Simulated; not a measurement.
Theory: DFT PBE, scalar-relativistic, plane waves, PAW. All cells share a 420 eV cutoff and Γ-centred k meshes spaced at most about 0.3 Å⁻¹ (2π included). No spin polarisation.

Each guess is relaxed in cell and atoms at zero pressure, on a coarse mesh first where it starts far from rest and then on a converged one. The steps can't lower the symmetry of the start, but it can rise. Energies are static (0 K, no zero-point motion).

Two unrelaxed guesses for SnS₂:

A.

```
Sn S
1.0
    -2.38790    2.38790    6.69264
     2.38790   -2.38790    6.69264
     2.38790    2.38790   -6.69264
Sn S
2 4
Direct
  0.00000 0.00000 0.00000
  0.75000 0.25000 0.50000
  0.80262 0.80262 0.00000
  0.94738 0.44738 0.50000
  0.55262 0.05262 0.50000
  0.19738 0.19738 0.00000
```

B.

```
Sn S
1.0
     3.90390    0.00000    0.00000
    -1.95195    3.38088    0.00000
     0.00000    0.00000    6.55098
Sn S
1 2
Cartesian
  1.9520 1.1269 0.0000
  0.0000 0.0000 5.2679
  0.0000 0.0000 1.2831
```

Task: Which guess leads to the lower structure, and by how much?

Result: A ends lower, by 81 meV/atom. A: I4_1/amd at 25.4 Å³/atom → I4_1/amd (anatase type) at 26.3 Å³/atom; B: P-6m2 at 28.8 Å³/atom → P-6m2 at 29.2 Å³/atom. Counting S atoms around Sn (those within 1.25 times the shortest such distance or 1.15 times the sum of covalent radii, 1.27 where that leaves under three; a plus sign parts nearer from farther groups), the end of A has Sn 2+4 and the end of B has Sn 6. End of A. Conventional cell: a = 5.316 Å, c = 11.151 Å. Sn has 2 S at 2.44 Å and 4 S at 2.68 Å; S is surrounded by 1 Sn at 2.44 Å and 2 Sn at 2.68 Å. End of B. Conventional cell: a = 3.615 Å, c = 7.751 Å. Sn is surrounded by 6 S at 2.64 Å; around S lie 3 Sn at 2.64 Å.

Ends held by symmetry can be saddle points. Neither end is the lowest form computed: that has the cadmium iodide type, space group P-3m1 (No. 164), is reached from a measured cell (COD) and lies 204 meV/atom below the better end. Weakly bound directions are ill-defined at this level, which has no dispersion term (P-6m2), and this can change margins and order among such cells. Some types were kept out of the candidates beforehand, so the set may lack a known form.
